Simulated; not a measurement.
Ta2O5 — field gradients at the nuclei

The cell is a Materials Project structure (computed, not necessarily an observed phase), atoms as given.

Space group Pmmn:1 (No. 59); a = 3.8409, b = 13.0373, c = 3.8742 Å.

| site | Wyckoff | site symmetry | x | y | z |
| --- | --- | --- | --- | --- | --- |
| Ta | 4e | m.. | 0.0000 | 0.1458 | 0.0227 |
| O5 | 4e | m.. | 0.5000 | 0.1852 | 0.0021 |
| O9 | 4e | m.. | 0.0000 | 0.8511 | 0.5076 |
| O12 | 2a | mm2 | 0.5000 | 0.5000 | 0.9950 |

One atom of each set is listed.

The numbers come from a DFT calculation (r2SCAN, plane waves and PAW, scalar-relativistic, 500 eV cutoff, Γ-centred 5×2×5 k-points, Fermi–Dirac smearing 0.02 eV).

C_Q = eQV_zz/h, which is 24.18 MHz for Q = 1 b and V_zz = 10²¹ V/m²; η = (V_xx − V_yy)/V_zz.

¹⁸¹Ta: I = 7/2, Q = 3170 mb; ¹⁷O: I = 5/2, Q = -25.58 mb. Nuclear quadrupole moments: year-2017 set (Pyykkö).

```
site  atoms                      first shell  V_xx, V_yy, V_zz (10²¹ V/m²)     η  C_Q (MHz)
  Ta      4               6 O at 1.88–2.21 Å            17.65, 22.5, -40.1  0.12      -3076
  O5      4              3 Ta at 1.99–2.21 Å             1.44, 4.15, -5.59  0.49       3.46
  O9      4  2 Ta at 1.88–2.00 Å, angle 178°            -0.14, -0.30, 0.45  0.37     -0.276
 O12      2       2 Ta at 1.90 Å, angle 176°             2.37, 2.57, -4.94  0.04       3.06
```

At O5 V_zz stands upright on the plane through its three neighbours (within 4°). At O9 V_zz points along the line of its two bonds (within 8°).

Without spin–orbit coupling the gradients at and beside Ta can be off by some per cent, at some sites by more. With these PAW files V_zz is typically within 2 to 3 % of all-electron values, but misses above 10 % occur on Ta.

Hardware: 1 thread of Arm Neoverse V2 (aarch64; 8 cores open to the job, memory cap 2.5 GiB, no GPU), a shared host with a load of 0.6 a core. Wall time 43 s, CPU time 43 s, peak memory 0.9 GiB.
